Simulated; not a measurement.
NaSbSe₂: do energies and stresses tell the same story?

Computed with an electronic-structure code, DFT PBE, scalar-relativistic, plane waves, PAW.

Plane waves to 420 eV, a k mesh through Γ of 10×10×8 on the computed 4-atom cell and Gaussian smearing (0.10 eV); no spin polarisation.

Relaxed cell: P4/mmm, a = 4.190 Å, b = 4.190 Å, c = 5.696 Å, α = 90.00°, β = 90.00°, γ = 90.00°, 4 atoms in the primitive cell. Whether it is the stable form of this composition wasn't checked.

Energies at zero smearing and pressures from the stress tensor, at volumes with shape and atoms relaxed:
```json
{"V (Å³/atom)": "21.997", "E − E(first) (meV/atom)": "0.00", "P (GPa)": "8.29"}
{"V (Å³/atom)": "22.747", "E − E(first) (meV/atom)": "-32.49", "P (GPa)": "5.66"}
{"V (Å³/atom)": "23.497", "E − E(first) (meV/atom)": "-53.67", "P (GPa)": "3.44"}
{"V (Å³/atom)": "24.247", "E − E(first) (meV/atom)": "-65.31", "P (GPa)": "1.58"}
{"V (Å³/atom)": "24.997", "E − E(first) (meV/atom)": "-68.89", "P (GPa)": "0.00"}
{"V (Å³/atom)": "25.747", "E − E(first) (meV/atom)": "-65.69", "P (GPa)": "-1.33"}
{"V (Å³/atom)": "26.497", "E − E(first) (meV/atom)": "-56.78", "P (GPa)": "-2.45"}
{"V (Å³/atom)": "27.497", "E − E(first) (meV/atom)": "-37.55", "P (GPa)": "-3.66"}
```

Check P = −dE/dV between neighbouring volumes, and get the bulk modulus from the pressures alone.

With 1 eV/Å³ = 160.2 GPa:
| middle V (Å³/atom) | −ΔE/ΔV (GPa) | mean P (GPa) |
| --- | --- | --- |
| 22.372 | 6.942 | 6.971 |
| 23.122 | 4.525 | 4.550 |
| 23.872 | 2.486 | 2.509 |
| 24.622 | 0.766 | 0.789 |
| 25.372 | -0.684 | -0.664 |
| 26.122 | -1.906 | -1.891 |
| 26.997 | -3.080 | -3.056 |

The two differ by 0.03 GPa at most. The mean of two end pressures misses the average over a step by about ΔV² P″/12, up to 0.04 GPa here; with that taken off 0.01 GPa remains. Around V = 24.997 Å³/atom, the two neighbours give B = −V ΔP/ΔV = 24.997 × 2.91 / 1.500 = 48.4 GPa, against B0 = 48.1 GPa from the Birch–Murnaghan fit of the energies.

Cost: 9 runs of about 4.8 core-minutes in all, on Intel Xeon 6975P-C (Granite Rapids) (shared hosts).